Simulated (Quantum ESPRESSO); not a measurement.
# Mg2Ge (Fm-3m) in Quantum ESPRESSO: notebook, part 2 of 2

Quantum ESPRESSO 7.5. Earlier steps stand in the parts before.

## (3) Dielectric tensor, AM05

Input file pw.in:

```
&CONTROL
  calculation = 'scf'
  prefix = 'pwscf'
  outdir = './tmp'
  pseudo_dir = './pseudo'
  tprnfor = .true.
  tstress = .true.
  disk_io = 'low'
/
&SYSTEM
  ibrav = 0
  nat = 3
  ntyp = 2
  ecutwfc = 45
  ecutrho = 360
  nbnd = 25
  input_dft = 'XC-000I-000I-120L-135L-000I-000I'
  occupations = 'smearing'
  smearing = 'fd'
  degauss = 0.00367493
/
&ELECTRONS
  conv_thr = 6d-10
  electron_maxstep = 120
  mixing_beta = 0.5
/
ATOMIC_SPECIES
Ge    72.6300 ge_pbe_v1.4.uspp.F.UPF
Mg    24.3050 mg_pbe_v1.4.uspp.F.UPF
CELL_PARAMETERS bohr
   0.0000000000    6.0263366114    6.0263366114
   6.0263366114    0.0000000000    6.0263366114
   6.0263366114    6.0263366114    0.0000000000
ATOMIC_POSITIONS bohr
Ge     0.0000000000    0.0000000000    0.0000000000
Mg     9.0395049171    9.0395049171    9.0395049171
Mg     3.0131683057    3.0131683057    3.0131683057
K_POINTS automatic
4 4 4 1 1 1
```

Input file gamma.in:

```
&CONTROL
  calculation = 'bands'
  prefix = 'pwscf'
  outdir = './tmp'
  pseudo_dir = './pseudo'
  disk_io = 'low'
  verbosity = 'high'
/
&SYSTEM
  ibrav = 0
  nat = 3
  ntyp = 2
  ecutwfc = 45
  ecutrho = 360
  nbnd = 25
  input_dft = 'XC-000I-000I-120L-135L-000I-000I'
  occupations = 'smearing'
  smearing = 'fd'
  degauss = 0.00367493
/
&ELECTRONS
  conv_thr = 1d-08
  electron_maxstep = 120
  mixing_beta = 0.5
  diago_full_acc = .true.
  startingwfc = 'random'
/
ATOMIC_SPECIES
Ge    72.6300 ge_pbe_v1.4.uspp.F.UPF
Mg    24.3050 mg_pbe_v1.4.uspp.F.UPF
CELL_PARAMETERS bohr
   0.0000000000    6.0263366114    6.0263366114
   6.0263366114    0.0000000000    6.0263366114
   6.0263366114    6.0263366114    0.0000000000
ATOMIC_POSITIONS bohr
Ge     0.0000000000    0.0000000000    0.0000000000
Mg     9.0395049171    9.0395049171    9.0395049171
Mg     3.0131683057    3.0131683057    3.0131683057
K_POINTS crystal
1
0.0 0.0 0.0 1
```

Input file scf2.in:

```
&CONTROL
  calculation = 'scf'
  prefix = 'pwscf'
  outdir = './tmp'
  pseudo_dir = './pseudo'
  tprnfor = .true.
  tstress = .true.
  disk_io = 'low'
/
&SYSTEM
  ibrav = 0
  nat = 3
  ntyp = 2
  ecutwfc = 45
  ecutrho = 360
  nbnd = 25
  input_dft = 'XC-000I-000I-120L-135L-000I-000I'
  occupations = 'fixed'
/
&ELECTRONS
  conv_thr = 1d-13
  electron_maxstep = 120
  mixing_beta = 0.5
  startingpot = 'file'
/
ATOMIC_SPECIES
Ge    72.6300 ge_pbe_v1.4.uspp.F.UPF
Mg    24.3050 mg_pbe_v1.4.uspp.F.UPF
CELL_PARAMETERS bohr
   0.0000000000    6.0263366114    6.0263366114
   6.0263366114    0.0000000000    6.0263366114
   6.0263366114    6.0263366114    0.0000000000
ATOMIC_POSITIONS bohr
Ge     0.0000000000    0.0000000000    0.0000000000
Mg     9.0395049171    9.0395049171    9.0395049171
Mg     3.0131683057    3.0131683057    3.0131683057
K_POINTS automatic
4 4 4 1 1 1
```

Input file ph.in:

```
dielectric of Mg2Ge
&INPUTPH
  prefix = 'pwscf'
  outdir = './tmp'
  tr2_ph = 1d-18
  fildyn = 'dyn'
  niter_ph = 90
  alpha_mix(1) = 0.7
  epsil = .true.
  trans = .false.
  zeu = .true.
/
0.0000000000 0.0000000000 0.0000000000
```

Potentials or basis: GBRV 1.5 PBE.

Run with:

```sh
$ OMP_NUM_THREADS=1 pw.x -in pw.in > pw.out
$ OMP_NUM_THREADS=1 pw.x -in gamma.in > gamma.out
$ OMP_NUM_THREADS=1 pw.x -in scf2.in > scf2.out
$ OMP_NUM_THREADS=1 ph.x -in ph.in > ph.out
```

pw.out:

```text
This program is part of the open-source Quantum ESPRESSO suite
     for quantum simulation of materials; please cite
         "P. Giannozzi et al., J. Phys.:Condens. Matter 21 395502 (2009);
         "P. Giannozzi et al., J. Phys.:Condens. Matter 29 465901 (2017);
         "P. Giannozzi et al., J. Chem. Phys. 152 154105 (2020);
     in publications or presentations arising from this work. More details at

     IMPORTANT: XC functional enforced from input :
     Exchange-correlation= XC-000I-000I-120L-135L-000I-000I
                           (   0   0 120 135   0   0   0)
     Any further DFT definition will be discarded
     Please, verify this is what you really want

     Message from routine setup:
     using ibrav=0 with symmetry is DISCOURAGED, use correct ibrav instead

     G-vector sticks info
     --------------------
     sticks:   dense  smooth     PW     G-vecs:    dense   smooth      PW
     Sum        1801     913    265                50629    17933    2891

     Using Slab Decomposition

     bravais-lattice index     =            0
     lattice parameter (alat)  =       8.5225  a.u.
     unit-cell volume          =     437.7137 (a.u.)^3
     number of atoms/cell      =            3
     number of atomic types    =            2
     number of electrons       =        34.00
     number of Kohn-Sham states=           25
     kinetic-energy cutoff     =      45.0000  Ry
     charge density cutoff     =     360.0000  Ry
     scf convergence threshold =      6.0E-10
     mixing beta               =       0.5000
     number of iterations used =            8  plain     mixing
     Exchange-correlation= XC-000I-000I-120L-135L-000I-000I
                           (   0   0 120 135   0   0   0)

     celldm(1)=   8.522527  celldm(2)=   0.000000  celldm(3)=   0.000000
     celldm(4)=   0.000000  celldm(5)=   0.000000  celldm(6)=   0.000000

[... 8 lines left out ...]
               b(3) = (  0.707107  0.707107 -0.707107 )

     PseudoPot. # 1 for Ge read from file:
     ge_pbe_v1.4.uspp.F.UPF
     Pseudo is Ultrasoft + core correction, Zval = 14.0
     Generated by new atomic code, or converted to UPF format
     Using radial grid of  873 points,  6 beta functions with:
                l(1) =   0
                l(2) =   0
                l(3) =   1
                l(4) =   1
                l(5) =   2
                l(6) =   2
     Q(r) pseudized with  8 coefficients,  rinner =    1.400   1.400   1.400
                                                       1.400   1.400

     PseudoPot. # 2 for Mg read from file:
     mg_pbe_v1.4.uspp.F.UPF
     Pseudo is Ultrasoft, Zval = 10.0
     Generated by new atomic code, or converted to UPF format
     Using radial grid of  821 points,  7 beta functions with:
                l(1) =   0
                l(2) =   0
                l(3) =   0
                l(4) =   1
                l(5) =   1
                l(6) =   2
                l(7) =   2
     Q(r) pseudized with  8 coefficients,  rinner =    1.200   1.200   1.200
                                                       1.200   1.200

     atomic species   valence    mass     pseudopotential
     Ge               14.00    72.63000     Ge( 1.00)
     Mg               10.00    24.30500     Mg( 1.00)

     48 Sym. Ops., with inversion, found

   Cartesian axes

     site n.     atom                  positions (alat units)
         1        Ge     tau(   1) = (   0.0000000   0.0000000   0.0000000  )
         2        Mg     tau(   2) = (   1.0606602   1.0606602   1.0606602  )
         3        Mg     tau(   3) = (   0.3535534   0.3535534   0.3535534  )

     number of k points=    10  Fermi-Dirac smearing, width (Ry)=  0.0037
                       cart. coord. in units 2pi/alat
        k(    1) = (   0.0883883   0.0883883   0.0883883), wk =   0.0625000
        k(    2) = (   0.2651650   0.2651650  -0.0883883), wk =   0.1875000
        k(    3) = (  -0.2651650  -0.2651650   0.4419417), wk =   0.1875000
        k(    4) = (  -0.0883883  -0.0883883   0.2651650), wk =   0.1875000
        k(    5) = (   0.4419417   0.0883883   0.0883883), wk =   0.1875000
        k(    6) = (  -0.0883883  -0.4419417   0.6187184), wk =   0.3750000
        k(    7) = (   0.0883883  -0.2651650   0.4419417), wk =   0.3750000
        k(    8) = (  -0.6187184   0.0883883   0.0883883), wk =   0.1875000
        k(    9) = (   0.2651650   0.2651650   0.2651650), wk =   0.0625000
        k(   10) = (  -0.2651650  -0.2651650   0.7954951), wk =   0.1875000

     Dense  grid:    50629 G-vectors     FFT dimensions: (  54,  54,  54)

     Smooth grid:    17933 G-vectors     FFT dimensions: (  40,  40,  40)

     WARNING: libxc functional with ID  120 depends
      on external parameters: check the user_guide of
      QE if you need to modify them or to check their
      default values.

     WARNING: libxc functional with ID  135 depends
      on external parameters: check the user_guide of
      QE if you need to modify them or to check their
      default values.

     Initial potential from superposition of free atoms

     starting charge      33.3987, renormalised to      34.0000
     Starting wfcs are   19 randomized atomic wfcs +    6 random wfcs

     Self-consistent Calculation

     iteration #  1     ecut=    45.00 Ry     beta= 0.50
     Davidson diagonalization with overlap
     ethr =  1.00E-02,  avg # of iterations =  5.8

     Threshold (ethr) on eigenvalues was too large:
     Diagonalizing with lowered threshold

     Davidson diagonalization with overlap
     ethr =  8.52E-04,  avg # of iterations =  1.1

     total energy              =    -462.67780724 Ry
     estimated scf accuracy    <       0.28911153 Ry

     iteration #  2     ecut=    45.00 Ry     beta= 0.50
     Davidson diagonalization with overlap
     ethr =  8.50E-04,  avg # of iterations =  2.0
[... 43 lines left out ...]
     total energy              =    -462.71022748 Ry
     estimated scf accuracy    <          6.2E-10 Ry

     iteration #  9     ecut=    45.00 Ry     beta= 0.50
     Davidson diagonalization with overlap
     ethr =  1.83E-12,  avg # of iterations =  2.0

     End of self-consistent calculation

          k = 0.0884 0.0884 0.0884 (  2205 PWs)   bands (ev):

   -69.0971 -69.0944 -35.8682 -35.8682 -35.8682 -35.8552 -35.8551 -35.8551
   -16.8453 -16.8451 -16.8451 -16.8285 -16.8285  -2.9736   5.3149   6.5213
     6.5213   8.2854   9.7765   9.7765   9.9700  11.9567  11.9567  13.1624
    13.8187

          k = 0.2652 0.2652-0.0884 (  2219 PWs)   bands (ev):

   -69.0966 -69.0949 -35.8692 -35.8642 -35.8640 -35.8597 -35.8594 -35.8543
   -16.8453 -16.8446 -16.8445 -16.8285 -16.8283  -2.3523   3.2147   5.0239
     6.2525   8.7052   9.8133   9.9974  11.0974  11.3196  13.4668  14.1677
    16.0684

          k =-0.2652-0.2652 0.4419 (  2236 PWs)   bands (ev):

   -69.0959 -69.0955 -35.8659 -35.8653 -35.8651 -35.8586 -35.8584 -35.8579
   -16.8453 -16.8444 -16.8441 -16.8285 -16.8282  -1.8177   2.0015   5.0303
     5.6622   8.2786   9.3388  10.0118  12.0542  12.9722  14.6507  15.0055
    15.8352

          k =-0.0884-0.0884 0.2652 (  2227 PWs)   bands (ev):

   -69.0969 -69.0946 -35.8687 -35.8687 -35.8637 -35.8600 -35.8548 -35.8547
   -16.8456 -16.8447 -16.8446 -16.8287 -16.8283  -2.6426   4.1306   5.8105
     5.8266   8.7233   9.4137  10.0562  10.7493  11.9303  12.8466  13.6041
    15.3507

          k = 0.4419 0.0884 0.0884 (  2229 PWs)   bands (ev):

   -69.0965 -69.0950 -35.8694 -35.8694 -35.8668 -35.8571 -35.8542 -35.8542
   -16.8461 -16.8440 -16.8439 -16.8290 -16.8278  -2.0616   3.1060   4.7540
     5.1519   7.7900   8.5533  11.4310  11.9192  13.8656  14.4479  15.1461
    16.6209

          k =-0.0884-0.4419 0.6187 (  2234 PWs)   bands (ev):

   -69.0959 -69.0955 -35.8712 -35.8704 -35.8652 -35.8585 -35.8534 -35.8528
   -16.8456 -16.8443 -16.8434 -16.8289 -16.8279  -1.4684   2.5841   3.4018
     4.5132   8.3272   9.9225  10.7163  12.4278  13.3954  14.9135  16.5046
    16.7654

          k = 0.0884-0.2652 0.4419 (  2234 PWs)   bands (ev):

   -69.0962 -69.0953 -35.8699 -35.8664 -35.8647 -35.8589 -35.8575 -35.8538
   -16.8454 -16.8444 -16.8439 -16.8287 -16.8281  -1.8741   2.6219   4.1938
     5.3452   8.8568   9.3633  10.4127  11.4943  13.2468  14.2824  14.8601
    16.6496

          k =-0.6187 0.0884 0.0884 (  2239 PWs)   bands (ev):

   -69.0962 -69.0953 -35.8717 -35.8699 -35.8699 -35.8538 -35.8538 -35.8524
   -16.8465 -16.8434 -16.8433 -16.8292 -16.8276  -1.4991   2.3675   4.0987
     4.7939   7.1075   8.0881  13.2037  13.2796  14.8987  14.9502  16.6377
    16.8241

          k = 0.2652 0.2652 0.2652 (  2229 PWs)   bands (ev):

   -69.0963 -69.0952 -35.8648 -35.8645 -35.8645 -35.8593 -35.8590 -35.8590
   -16.8454 -16.8444 -16.8444 -16.8284 -16.8284  -2.1298   2.3532   6.0206
     6.0206   7.7743   9.5811   9.5811  11.6316  13.2003  13.2003  13.6624
    17.3361

          k =-0.2652-0.2652 0.7955 (  2239 PWs)   bands (ev):

   -69.0958 -69.0957 -35.8707 -35.8658 -35.8655 -35.8582 -35.8580 -35.8532
   -16.8452 -16.8445 -16.8439 -16.8286 -16.8282  -1.6217   2.3998   3.5728
     5.4158   7.9143  10.7776  11.0993  11.9958  12.7234  12.8459  15.1790
    17.9383

     the Fermi energy is     6.8044 ev

!    total energy              =    -462.71022748 Ry
     estimated scf accuracy    <          1.8E-10 Ry
     smearing contrib. (-TS)   =      -0.00002204 Ry
     internal energy E=F+TS    =    -462.71020543 Ry

     The total energy is F=E-TS. E is the sum of the following terms:
     one-electron contribution =    -349.92874706 Ry
     hartree contribution      =     183.60703833 Ry
     xc contribution           =     -90.40630042 Ry
     ewald contribution        =    -205.98219628 Ry

     convergence has been achieved in   9 iterations

     Forces acting on atoms (cartesian axes, Ry/au):

     atom    1 type  1   force =     0.00000000    0.00000000    0.00000000
     atom    2 type  2   force =     0.00000000    0.00000000    0.00000000
     atom    3 type  2   force =     0.00000000    0.00000000    0.00000000

     Total force =     0.000000     Total SCF correction =     0.000000

     Computing stress (Cartesian axis) and pressure

          total   stress  (Ry/bohr**3)                   (kbar)     P=       -3.96
  -0.00002690  -0.00000000   0.00000000           -3.96       -0.00        0.00
   0.00000000  -0.00002690   0.00000000            0.00       -3.96        0.00
   0.00000000   0.00000000  -0.00002690            0.00        0.00       -3.96

=------------------------------------------------------------------------------=
   JOB DONE.
=------------------------------------------------------------------------------=
```

What came out:

```yaml
Free_energy: -6295.4933 eV
Pressure: -0.4 GPa
Electronic_dielectric_tensor_diagonal: 19.29
Born_charges_mean_of_the_diagonal: Ge -3.79; Mg +1.76 e
```

Electronic dielectric tensor:
```
19.29  0.00  0.00
 0.00 19.29  0.00
 0.00  0.00 19.29
```

Born effective charge tensors (e):
atom 1, Ge
```
-3.79  0.00  0.00
 0.00 -3.79  0.00
 0.00  0.00 -3.79
```
atom 2, Mg
```
1.76 0.00 0.00
0.00 1.76 0.00
0.00 0.00 1.76
```
atom 3, Mg
```
1.76 0.00 0.00
0.00 1.76 0.00
0.00 0.00 1.76
```

Caveat: the mesh is thin for the dielectric tensor, Born charges and intensities, which usually come out too large; the potentials were made for another functional, which shifts forces and pressure; the gap on the mesh is small and may close between mesh points, in which case fixed occupations spoil the response; the Born charges break their sum rule by 0.27 e, a sign of too thin a mesh.
